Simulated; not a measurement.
AlGaP2 under pressure: fit and missing row

AlGaP2, P-4m2, a = 3.859 Å, c = 5.452 Å. The structure is a Materials Project entry; whether it is the stable form wasn't checked. The program: PBEsol, PAW, 420 eV, Γ-centred 8×8×6 mesh on 4 atoms, Gaussian smearing 0.02 eV; no spin polarisation. Cell and atoms are relaxed at each pressure, and no other structure is tried, so the rows at high pressure may lie past a change of phase.

```tsv
V (Å³/atom)	P (GPa)
10.658	90.01
14.926	50.00
?	24.98
18.167	12.07
19.452	4.02
20.078	0.97
20.300	0.00
20.531	-0.95
```

Task: Take V0 = 20.300 Å³/atom, fit the third-order Birch–Murnaghan form to the other rows, and predict the missing volume.

Result: With the Eulerian strain f = ½[(V0/V)^(2/3) − 1] and y = P/[3f(1 + 2f)^(5/2)], the form is the line y = B0 + 1.5 B0 (B0′ − 4) f. Rows (f, y): 0.26828, 38.2; 0.11377, 87.7; 0.03841, 87.1; 0.01443, 86.5; 0.00368, 86.3; -0.00376, 85.8. Means f = 0.07247, y = 78.600; Σ(Δf)² = 0.05512, ΣΔfΔy = -9.361; the slope is their ratio. y = 90.91 − 169.8 f GPa, so B0 = 90.9 GPa and B0′ = 4 + 2 × (-169.8)/(3 × 90.91) = 2.75. P = 24.98 GPa is met at f = 0.07509 (y = 78.16), so V = V0 (1 + 2f)^(−3/2) = 16.457 Å³/atom. The run gave 16.727 Å³/atom, so the fit is 0.270 Å³/atom too low, within the rms miss on the fitted rows (0.499 Å³/atom): the form describes this series only roughly. With a term in f² added B0′ becomes 5.16, so this figure hangs on the form.

Where the gap has closed, the smearing of 0.02 eV or less is narrow for a metal on this mesh.

The poor fit comes from one row. From -0.95 to 50.00 GPa, y stays between 85.8 and 87.7 GPa and rises slightly with strain, as expected for a tetrahedral III-V semiconductor with B0′ a little above 4. At 90.01 GPa it drops to 38.2 GPa, so the cell is far denser than the smooth branch would allow. This suggests that the relaxation itself left the open, sp3-bonded network for a more closely packed arrangement, which the PV term favours once directional bonding no longer pays for its empty space.

That row has great leverage at its large strain, so the B0′ of 2.75 reflects a line drawn across two branches rather than a soft lattice, and the value of 5.16 is affected too. The computed 16.727 Å³/atom lies on the smooth branch, so the underestimate is a systematic effect of the outlying row, not scatter. The collapse between 50.00 and 90.01 GPa would mark where this cell gives way on compression, not the equilibrium transition pressure, which requires a comparison of enthalpies.

Run times: 14 of the runs behind this (inputs of 4 atoms) took 19 s to 4.9 min of wall time each (median 29 s), on one thread of Arm Neoverse V2. Among them: PBEsol cell relaxation, 46 s. Launch command: `dft run input.yaml --threads 1 --pin off --max-ram 2560MiB --backend cpu --events-out ev --progress --plain --runs-dir out`. The hosts were shared, and the program was a development build.
